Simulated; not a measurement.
# LuN: elastic constants

This session takes LuN and sets out to find the equilibrium cell, tighten the relaxation for response calculations and compute the elastic constants.

Method: DFT PBEsol, scalar-relativistic, plane waves, PAW.

**Measured values to compare with.**

From “Pressure-induced formation of cubic lutetium hydrides derived from trigonal LuH3”, 2023, arxiv:2304.04310, for a bulk crystal of LuN: lattice constant a 4.7563 ± 0.0004 Å.

The results are compared with them further down.

## (1) The starting structure

The structure is cubic, space group Fm-3m (No. 225). The conventional cell has a = 4.766 Å, b = 4.766 Å, c = 4.766 Å, α = 90.00°, β = 90.00°, γ = 90.00°. Lu (site symmetry m-3m) has 6 N at 2.38 Å as nearest neighbours. N (site symmetry m-3m) is surrounded by 6 Lu at 2.38 Å.

Coordinates:

```cif
data_structure
_symmetry_space_group_name_H-M 'Fm-3m'
_symmetry_Int_Tables_number 225
_cell_length_a 4.7660
_cell_length_b 4.7660
_cell_length_c 4.7660
_cell_angle_alpha 90.000
_cell_angle_beta 90.000
_cell_angle_gamma 90.000
_cell_volume 108.26
loop_
_atom_site_label
_atom_site_type_symbol
_atom_site_symmetry_multiplicity
_atom_site_Wyckoff_symbol
_atom_site_fract_x
_atom_site_fract_y
_atom_site_fract_z
_atom_site_occupancy
Lu1 Lu 4 a 0.00000 0.00000 0.00000 1
N1 N 4 b 0.50000 0.00000 0.00000 1
```

Source of the structure: the Crystallography Open Database.

## (2) Probe: one point at the start

input.yaml reads:

```yaml
crystal:
  lattice:
    - [0.0, 2.383, 2.383]
    - [2.383, 0.0, 2.383]
    - [2.383, 2.383, 0.0]
  atoms:
    - { symbol: Lu, position: [0.0, 0.0, 0.0] }
    - { symbol: "N", position: [0.5, 0.5, 0.5] }
basis:
  ecutwfc: 420
kpoints:
  mp_grid: { grid: [6, 6, 6] }
hamiltonian:
  xc: pbesol
scf:
  occupations: { method: gaussian, width: 0.1 }
output:
  forces: true
  stress: true
  eigenvalues: true
```

Started as:

```bash
> dft run input.yaml --threads 1 --pin off --max-ram 2560MiB --backend cpu --events-out ev --progress --plain --runs-dir out
```

The program printed, shortened:

```text
Warning: RAYON_NUM_THREADS=1 ignored (pool sized by the plan → 1); use --threads N
[...]
Pseudopotentials: kind: paw
Pseudopotential: Lu, paw, valence charge 25, recommended cutoff 420 eV (normal), Lu.paw
Pseudopotential: N, paw, valence charge 5, recommended cutoff 420 eV (normal), N.paw
Functional definition: PBEsol
[...]
Crystal: 2 atoms, lattice volume = 27.065 Å³
Basis set: ecut = 420 eV, 531 PW (Γ), exchange–correlation on 48×48×48 points (8 copies of the dense FFT grid, shifted against one another)
Bands: 19, of which v1, the nominal top of the filled ones, is band 15 counted from 1 (14 counted from 0)
Symmetry: 48 space group operations
Space group: Fm-3m (ITA 225), of the structure as read, at distance tolerance 3.0e-5 Å
[...]
SCF converged after 7 iterations
Free energy (F): -14993.794198 eV
[...]
E sigma→0 (E₀):  -14993.793840 eV
Entropy (-TS):   -0.000716 eV (-0.358 meV/atom)
Fermi energy:    16.429393 eV
[...]
--- Forces (eV/Å), atoms counted from 1 ---
  atom   1  Lu    -0.00000000     0.00000000    -0.00000000
  atom   2  N      0.00000000    -0.00000000    -0.00000000
[...]
--- Stress (GPa, compression-positive) ---
       -7.015577      -0.000000      -0.000000
       -0.000000      -7.015577      -0.000000
        0.000000       0.000000      -7.015577
  P = ⅓ Tr σ = -7.0156 GPa (-70.156 kbar)
--- Band table (eV; the first three rows and the last of 16) ---
  k-point 0: bands = ["-38.0514", "-8.5142", "-8.5142", "-8.5142", "2.5254", "12.8986", "12.8986", "12.8986", "13.0841", "13.2622", "13.2622", "13.2622", "16.5179", "16.5179", "16.5179", "19.6294", "19.6294", "19.6294", "19.7671"]
[...]
```

It took 0.9 s on 1 thread of an Arm CPU, shared host; peak memory 0.27 GiB.

From the probe: pressure -7.0 GPa, largest force 0.00 eV/Å, gap on this mesh none (metal). By this gap the next run takes a mesh of 16×16×16.

(Part 1 of 3 ends here.)
